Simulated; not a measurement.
**K2SnF6 from KF and SnF4: reaction energy from a Python script**

The task is a reaction energy, for K2SnF6 from KF and SnF4.

Program: the Python package of the program. Level of theory: DFT LDA, plane waves, PAW. These are calculated values, not measurements.

## (1) Starting point

K2SnF6 P-3m1: The structure is trigonal, space group P-3m1 (No. 164). Conventional cell: a = 5.856 Å, b = 5.856 Å, c = 4.582 Å, α = 90.00°, β = 90.00°, γ = 120.00°. K (site symmetry 3m) is surrounded by 12 F at 2.74 to 2.99 Å. Sn (site symmetry -3m) has 6 F at 1.98 Å as nearest neighbours. 

KF Fm-3m: Symmetry: Fm-3m, No. 225, cubic system. The conventional cell has a = 5.344 Å, b = 5.344 Å, c = 5.344 Å, α = 90.00°, β = 90.00°, γ = 90.00°. K (site symmetry m-3m) has 6 F at 2.67 Å as nearest neighbours. F (site symmetry m-3m) is surrounded by 6 K at 2.67 Å.

SnF4 I4/mmm: It takes space group I4/mmm (No. 139, tetragonal). Conventional cell: a = 4.050 Å, b = 4.050 Å, c = 7.930 Å, α = 90.00°, β = 90.00°, γ = 90.00°. Sn (site symmetry 4/mmm) is surrounded by 6 F at 1.88 to 2.02 Å. F (site symmetry 4mm) is surrounded by 1 Sn at 1.88 Å. F (site symmetry mmm) has 2 Sn at 2.02 Å as nearest neighbours.

No structure file is read: the coordinates are typed or built in the script.

## (2) The script

File run_reaction.py:

```python
'''Reaction energy of K2SnF6 from KF and SnF4, at the given cells.'''

from collections import Counter
import warnings

import dft as az
import numpy as np

CUTOFF_EV = 550
K_SPACING = 0.36
OCCUPATIONS = 'fixed'


def run_phase(name, crystal):
    calc = (
        crystal.calculation()
        .basis(CUTOFF_EV)
        .functional(az.Functional.LDA)
        .kpoints(spacing=K_SPACING)
        .occupations(OCCUPATIONS)
        .stress()
    )
    return calc.run()


def counts(outcome):
    return Counter(site.symbol for site in outcome.lattice.sites)


def volume_per_atom(outcome):
    return abs(np.linalg.det(outcome.lattice.cell_ang)) / len(outcome.lattice.sites)


def main() -> None:
    warnings.simplefilter('ignore', az.DeckWarning)

    phases = {}
    k2snf6_p_3m1 = (
        az.Lattice.from_parameters(5.856443, 5.856443, 4.582082, alpha=90.0, beta=90.0, gamma=120.0)
        .atom('K', (2 / 3, 1 / 3, 0.30022302))
        .atom('K', (1 / 3, 2 / 3, 0.69977698))
        .atom('Sn', (0.0, 0.0, 0.0))
        .atom('F', (0.67210009, 0.83605005, 0.23478843))
        .atom('F', (0.32789991, 0.16394995, 0.76521157))
        .atom('F', (0.16394995, 0.83605005, 0.23478843))
        .atom('F', (0.83605005, 0.16394995, 0.76521157))
        .atom('F', (0.16394995, 0.32789991, 0.23478843))
        .atom('F', (0.83605005, 0.67210009, 0.76521157))
    )
    phases['K2SnF6 P-3m1'] = k2snf6_p_3m1
    kf_fm_3m = (
        az.Lattice.fcc(5.3437)
        .space_group(225)
        .atom('K', (0.0, 0.0, 0.0))
        .atom('F', (0.5, 0.0, 0.0))
        .primitive()
    )
    phases['KF Fm-3m'] = kf_fm_3m
    snf4_i4_mmm = (
        az.Lattice.from_parameters(4.05, 4.05, 7.93, alpha=90, beta=90, gamma=90)
        .space_group(139, hermann_mauguin='I4/mmm')
        .atom('Sn', (0.0, 0.0, 0.0))
        .atom('F', (0.0, 0.0, 0.237))
        .atom('F', (0.0, 0.5, 0.0))
        .primitive()
    )
    phases['SnF4 I4/mmm'] = snf4_i4_mmm

    done = {name: run_phase(name, crystal) for name, crystal in phases.items()}

    # balance the reaction cell by cell
    elements = sorted(counts(done['K2SnF6 P-3m1']))
    matrix = np.array([[counts(done[name])[e] for name in ('KF Fm-3m', 'SnF4 I4/mmm')] for e in elements], float)
    x = np.linalg.lstsq(matrix, [counts(done['K2SnF6 P-3m1'])[e] for e in elements], rcond=None)[0]
    energy = done['K2SnF6 P-3m1'].report['energy_sigma0_ev'] - sum(k * done[name].report['energy_sigma0_ev'] for k, name in zip(x, ('KF Fm-3m', 'SnF4 I4/mmm')))
    n = len(done['K2SnF6 P-3m1'].lattice.sites)
    before = sum(k * len(done[name].lattice.sites) * volume_per_atom(done[name]) for k, name in zip(x, ('KF Fm-3m', 'SnF4 I4/mmm'))) / n
    print(f'{x[0]:.3f} cells of KF Fm-3m + {x[1]:.3f} cells of SnF4 I4/mmm -> 1 cell of K2SnF6 P-3m1')
    print(f'reaction energy {1000 * energy / n:+.1f} meV/atom ({96.4853 * energy / n:+.2f} kJ per mole of atoms)')
    print(f'volume per atom {before:.3f} -> {volume_per_atom(done["K2SnF6 P-3m1"]):.3f} A^3')


if __name__ == '__main__':
    main()
```

## (3) The input behind the calls

The package turns the script's settings into the engine's input (first run):

```yaml
crystal:
  lattice:
    a: 5.856443
    b: 5.856443
    c: 4.582082
    alpha: 90.0
    beta: 90.0
    gamma: 120.0
  atoms:
    - { symbol: K, position: [0.6666666666666666, 0.3333333333333333, 0.30022302] }
    - { symbol: K, position: [0.3333333333333333, 0.6666666666666666, 0.69977698] }
    - { symbol: Sn, position: [0.0, 0.0, 0.0] }
    - { symbol: F, position: [0.67210009, 0.83605005, 0.23478843] }
    - { symbol: F, position: [0.32789991, 0.16394995, 0.76521157] }
    - { symbol: F, position: [0.16394995, 0.83605005, 0.23478843] }
    - { symbol: F, position: [0.83605005, 0.16394995, 0.76521157] }
    - { symbol: F, position: [0.16394995, 0.32789991, 0.23478843] }
    - { symbol: F, position: [0.83605005, 0.67210009, 0.76521157] }
basis:
  ecutwfc: 550.0
kpoints:
  mp_grid:
    kspacing: 0.36
hamiltonian:
  xc: lda
scf:
  occupations:
    method: fixed
output:
  stress: true
```

## (4) The run

Launch:

```console
$ python run_reaction.py
```

Log:

```text
2.000 cells of KF Fm-3m + 1.000 cells of SnF4 I4/mmm -> 1 cell of K2SnF6 P-3m1
reaction energy -216.2 meV/atom (-20.86 kJ per mole of atoms)
volume per atom 15.703 -> 15.122 A^3
```

Wall time 5.8 s (1 thread of Intel Xeon 6975P-C (Granite Rapids), shared host); peak memory 0.52 GiB.

## (5) What changed from run to run

The engine's inputs for the other runs:

Run 2, against run 1:

```diff
@@ -3,6 +3,3 @@
-    a: 5.856443
-    b: 5.856443
-    c: 4.582082
-    alpha: 90.0
-    beta: 90.0
-    gamma: 120.0
+    bravais: fcc
+    a: 5.3437
+  space_group: 225
@@ -10,9 +7,3 @@
-    - { symbol: K, position: [0.6666666666666666, 0.3333333333333333, 0.30022302] }
-    - { symbol: K, position: [0.3333333333333333, 0.6666666666666666, 0.69977698] }
-    - { symbol: Sn, position: [0.0, 0.0, 0.0] }
-    - { symbol: F, position: [0.67210009, 0.83605005, 0.23478843] }
-    - { symbol: F, position: [0.32789991, 0.16394995, 0.76521157] }
-    - { symbol: F, position: [0.16394995, 0.83605005, 0.23478843] }
-    - { symbol: F, position: [0.83605005, 0.16394995, 0.76521157] }
-    - { symbol: F, position: [0.16394995, 0.32789991, 0.23478843] }
-    - { symbol: F, position: [0.83605005, 0.67210009, 0.76521157] }
+    - { symbol: K, position: [0.0, 0.0, 0.0] }
+    - { symbol: F, position: [0.5, 0.0, 0.0] }
+  reduce_to_primitive: true
```

Run 3, against run 1:

```diff
@@ -3,3 +3,3 @@
-    a: 5.856443
-    b: 5.856443
-    c: 4.582082
+    a: 4.05
+    b: 4.05
+    c: 7.93
@@ -8 +8,4 @@
-    gamma: 120.0
+    gamma: 90.0
+  space_group: 139
+  setting:
+    hermann_mauguin: I4/mmm
@@ -10,2 +12,0 @@
-    - { symbol: K, position: [0.6666666666666666, 0.3333333333333333, 0.30022302] }
-    - { symbol: K, position: [0.3333333333333333, 0.6666666666666666, 0.69977698] }
@@ -13,6 +14,3 @@
-    - { symbol: F, position: [0.67210009, 0.83605005, 0.23478843] }
-    - { symbol: F, position: [0.32789991, 0.16394995, 0.76521157] }
-    - { symbol: F, position: [0.16394995, 0.83605005, 0.23478843] }
-    - { symbol: F, position: [0.83605005, 0.16394995, 0.76521157] }
-    - { symbol: F, position: [0.16394995, 0.32789991, 0.23478843] }
-    - { symbol: F, position: [0.83605005, 0.67210009, 0.76521157] }
+    - { symbol: F, position: [0.0, 0.0, 0.237] }
+    - { symbol: F, position: [0.0, 0.5, 0.0] }
+  reduce_to_primitive: true
```

## (6) Run by run

The 3 runs, in the order started:

```
run            system  space group  energy (eV/atom)  volume (Å³/atom)  pressure (GPa)  gap on the mesh (eV)  SCF cycles  CPU time (s)
  1  K2SnF6 (9 atoms)        P-3m1        -1515.8456             15.12           -3.34                  5.23           7           2.6
  2      KF (2 atoms)        Fm-3m        -1146.3705             19.07           -3.49                  5.81           6          0.27
  3    SnF4 (5 atoms)       I4/mmm        -1811.0366             13.01           -0.88                  3.34           7           2.3
```

Totals carry meaning only in balanced differences at one level of theory.

## (7) Outcome

| quantity | value |
| --- | --- |
| reaction energy | -216.2 meV/atom |
| runs compared | 3 |
| energy against the phases it is made from | -216 meV/atom |

The reaction energy is -216.2 meV an atom, so the product lies below the reactants. The volume per atom goes from 15.703 to 15.122 Å³ (-3.7 %). The cells come from databases of deposited and of computed structures, and not all need be stable phases. The reactants and the product are the structures named, not necessarily the lowest of each compound, so sign and change of volume hang on that choice. A semilocal functional's error on such energies is often 0.05 to 0.1 eV an atom, and 0.1 to 0.3 eV against gases such as O2 or F2.
